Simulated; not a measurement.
# YN: single point with HSE06 form with a typed share of exact exchange

The system is YN.

```
Y N
1.0
     0.00000    2.64799    2.64799
     2.64799    0.00000    2.64799
     2.64799    2.64799    0.00000
Y N
1 1
Direct
  0.00000 0.00000 0.00000
  0.25000 0.25000 0.25000
```

The cell comes from a database or a generator and needn't be the stable form of this composition.

* Program: an electronic-structure code
* Task: single point
* Functional: HSE06 form with a typed share of exact exchange
* Potentials or basis: built-in PAW
* Cutoff: 420 eV (not typed: the program's choice for these potentials)
* k mesh: 5 × 5 × 5
* Occupations: fermi-dirac, width 0.05 eV
* Spin: no spin polarisation
* Screening (1/Å): 0.2
* Share of exact exchange: 0.05

The pressure is -1.4 GPa and the band gap on the k mesh is 2.43 eV, indirect (least direct gap 2.69 eV).

Levels at points of the mesh, in eV from the valence-band top:
```
           k point  band 6  band 7  band 8  band 9  band 10  band 11
(0.00, 0.00, 0.00)   -1.32   -1.32   -1.32    2.43     5.90     5.90
```

It took 6.4 s on 1 × NVIDIA H100 80GB HBM3 with 2 threads of AMD EPYC 7R13 Processor (Zen 3) (shared host), peak memory 1.5 GiB.

Caveat: odd divisions of the mesh miss points on the zone boundary, where band edges often lie, so the gap on the mesh can be too wide; the PAW data sets come from PBE, with cores solved anew for the run's functional, which leaves a small shift of forces and pressure; the thresholds are loose for stress. A k mesh can miss the band edges.
